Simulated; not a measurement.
CaPd, DFT, PBEsol, all-electron PAW with datasets made for the crystal, scalar-relativistic, run on 1 thread of Arm Neoverse V1 on a shared host.

The cell is the one relaxed in the Materials Project (mp-213), not relaxed further here; entries there can be hypothetical. The listed cell was then made from it by scaling, straining or moving an atom.

Command: `dft run input.yaml --threads 1 --pin off --max-ram 2048MiB --backend cpu --events-out ev --progress --plain --runs-dir out`

```yaml
crystal:
  lattice:
    - [3.4347295765, 0.0, 0.0]
    - [0.0, 3.4347295765, 0.0]
    - [0.0, 0.0, 3.4347295765]
  atoms:
    - { symbol: Ca, position: [0.0, 0.0, 0.0] }
    - { symbol: Pd, position: [0.5, 0.5, 0.5] }
kpoints:
  mp_grid: { grid: [12, 12, 12] }
scf:
  occupations: { method: fermi_dirac, width: 0.05 }
hamiltonian:
  xc: pbesol
  pseudopotentials: { kind: all_electron, datasets: crystal }
output:
  forces: true
  stress: true
  eigenvalues: true
  efg: { contact_densities: true }
```

**Question.** How large is the problem that the program sets up?

**Answer.** 84 irreducible k-points, 389 plane waves at Γ, 18 bands.

**Question.** Estimate the wall time and the peak memory.

**Answer.** 9.9 s of wall time for 10 SCF iterations, with a peak of 0.46 GiB. Times on shared machines scatter by tens of per cent.

**Question.** And the same cell and mesh by full-potential LAPW, asked for forces, stress, eigenvalues, on the same hardware?

**Answer.** 22 s, peak memory 0.45 GiB.

**Question.** And the same cell and mesh by frozen-core PAW, asked for forces, stress, eigenvalues, efg, on the same hardware?

**Answer.** 4.7 s, peak memory 0.36 GiB.
